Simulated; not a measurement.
**How far is PAW off for HgSe?**

```
Hg Se
1.0
     0.00000    2.90461    2.90461
     2.90461    0.00000    2.90461
     2.90461    2.90461    0.00000
Hg Se
1 1
Direct
  0.00000 0.00000 0.00000
  0.50000 0.50000 0.50000
```

Atom numbers follow the list: Hg1, Se2.

Structure from Materials Project entry mp-957 (possibly hypothetical), not relaxed further.

No spin–orbit coupling, which matters for the heavy atoms here.

Methods: DFT, LDA, PAW with the program's default frozen-core files, scalar-relativistic; DFT, LDA, all-electron LAPW, scalar-relativistic.

For PAW: a Γ-centred 10×10×10 k mesh, Fermi–Dirac smearing of 0.03 eV, cutoff 420 eV, no spin polarisation; the PAW files were made with PBE, and the program remakes their frozen cores for this functional. LAPW targets a basis error of 0.25 meV/atom. The runs share mesh, smearing and spin set-up. Plane-wave (PAW) pressures include the program's estimate of the Pulay term.

Stress and pressure are positive in compression.

Levels count from the Fermi level.

| quantity | PAW | LAPW |
| --- | --- | --- |
| pressure (GPa) | -6.48 | -6.48 |
| highest filled level at Γ (eV) | -0.947 | -0.947 |
| lowest empty level at Γ (eV) | 9.219 | 9.220 |
| highest filled level at W (eV) | -3.124 | -3.125 |
| lowest empty level at W (eV) | 1.961 | 1.961 |

PAW's pressure differs from the LAPW value by about 0.01 GPa or less.

Cost: of two timed runs behind this (inputs of 2 atoms), the shorter needed 5 s of wall time and the longer 25 s, on one thread (processor not recorded). Launch command: `dft run input.yaml --threads 1 --pin off --max-ram 2048MiB --backend cpu --events-out ev --progress --plain --runs-dir out`. The program was a development build.
